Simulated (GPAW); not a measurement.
Runs of GPAW 26.7.0 on Zr. Symmetry: P6_3/mmc, No. 194, hexagonal system. The conventional cell has a = 3.232 Å, b = 3.232 Å, c = 5.147 Å, α = 90.00°, β = 90.00°, γ = 120.00°. Around Zr (site symmetry -6m2) lie 12 Zr at 3.18 to 3.23 Å. 

| task | level | cell | k mesh | optimizer | fmax | max steps | convergence | gap on the mesh (eV) | pressure (GPa) | relaxed volume (Å³/atom) |
| --- | --- | --- | --- | --- | --- | --- | --- | --- | --- | --- |
| relaxation of cell and atoms | PBEsol+D3(BJ) | relaxed | 8 × 8 × 5 | BFGS | 0.02 eV/Å | 60 | density=1e-05 forces=0.0001 | none | -0.1 | 21.46 |
| relaxation of cell and atoms | PBEsol | relaxed | 8 × 8 × 5 | BFGS | 0.02 eV/Å | 60 | density=1e-05 forces=0.0001 | none | -0.1 | (a) |
| single point | PBEsol | as given | 9 × 9 × 5 | - | - | - | - | none | -3.6 | - |
| relaxation of cell and atoms | PBEsol+D4 | relaxed | 8 × 8 × 5 | BFGS | 0.02 eV/Å | 60 | density=1e-05 forces=0.0001 | none | -0.1 | (b) |
| relaxation of cell and atoms | PBEsol+D3 | relaxed | 8 × 8 × 5 | BFGS | 0.02 eV/Å | 60 | density=1e-05 forces=0.0001 | none | -0.1 | 21.71 |
| single point | PBEsol | atoms moved at random, drawn with an rms of 0.05 Å | 9 × 9 × 5 | - | - | - | - | none | -3.6 | - |
| relaxation of cell and atoms | PBEsol+D3(BJ)+ATM | relaxed | 8 × 8 × 5 | BFGS | 0.02 eV/Å | 60 | density=1e-05 forces=0.0001 | none | -0.1 | 21.60 |

Alike in all rows: potentials or basis PAW data sets generated in the run's folder for this functional, pw; no spin polarisation; cutoff (eV) 600; smearing fermi-dirac 0.05 eV.

Problem. Estimate the missing entries.

Solution. (a) 22.44; (b) 22.24.

Caveats: the real-space grid changes only in steps as the cell moves (some runs); pairwise dispersion overbinds metals, which lowers pressure and volume (some runs).

A k mesh can miss the band edges, and the runs leave out spin-orbit coupling on Zr.

A gap of «none» marks a metal or a gap under the smearing width.

Cost: 7 timed runs behind this (inputs of 2 atoms) took 33 s to 2.2 min of wall time each (median 71 s), on one thread of Arm Neoverse V1 or Intel Xeon 6975P-C (Granite Rapids). For example: PBEsol cell relaxation, 53 s; PBEsol+D4 cell relaxation, 63 s; PBEsol+D3 cell relaxation, 71 s; PBEsol+D3(BJ) cell relaxation, 73 s; PBEsol single point (2 runs), 33 s to 2.2 min each. The times give a sense of scale, and aren't a controlled comparison. The hosts were shared with other jobs, which can slow a run.
